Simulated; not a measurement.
The system is Te3As2 (Kalgoorlieite).

```xyz
10
Lattice="7.1787 -2.0099 0.0000 7.1787 2.0099 0.0000 -0.8812 0.0000 9.8597" Properties=species:S:1:pos:R:3 pbc="T T T"
Te    8.1320    0.0000    9.5097
Te    5.3441    0.0000    0.3500
Te    2.6092    0.0000    6.5173
Te   10.8670    0.0000    3.3424
Te   13.3139    0.0000    7.0319
Te    0.1622    0.0000    2.8278
As    5.0590    0.0000    5.5155
As    8.4171    0.0000    4.3442
As   10.6914    0.0000    8.4715
As    2.7847    0.0000    1.3882
```

| Quantity | Value |
| --- | --- |
| Program | unnamed code |
| Task | relaxation of the atoms |
| Functional | PBE |
| Potentials or basis | built-in PAW |
| Cutoff | 420 eV (not typed: the program's choice for these potentials) |
| k mesh | 5 × 5 × 3 |
| Occupations | fermi-dirac, width 0.05 eV |
| Spin | no spin polarisation |

At the start: volume 28.45 Å³/atom.

Problem. Where does the relaxation end?

Solution. Over 7 steps the energy falls by 2.4 meV/atom; space group C2/m (No. 12, to 0.05 Å).

Step by step:
```csv
step,energy change (eV),largest force (eV/Å)
1,0.0000,0.2330
2,-0.0148,0.1626
3,-0.0221,0.0646
4,-0.0221,0.0644
5,-0.0231,0.0316
6,-0.0236,0.0079
7,-0.0236,0.0079
```

Final structure:
```
Te As
1.0
     7.17865   -2.00995    0.00000
     7.17865    2.00995    0.00000
    -0.88117    0.00000    9.85970
Te As
6 4
Direct
  0.62458 0.62458 0.96555
  0.37542 0.37542 0.03445
  0.21816 0.21816 0.66063
  0.78184 0.78184 0.33937
  0.96823 0.96823 0.71101
  0.03177 0.03177 0.28899
  0.38294 0.38294 0.55301
  0.61706 0.61706 0.44699
  0.79798 0.79798 0.85818
  0.20202 0.20202 0.14182
```

Caveat: the thresholds are loose for stress.

The PBE relaxation behind this (10 atoms in its input) took 80 s (wall time) on 4 threads of Arm Neoverse V2, with a peak memory of 1.2 GiB. The command was `dft run input.yaml --threads 4 --pin off --max-ram 11264MiB --backend cpu --events-out ev --progress --plain --runs-dir out`. The host was shared with other jobs. The program was a development build.
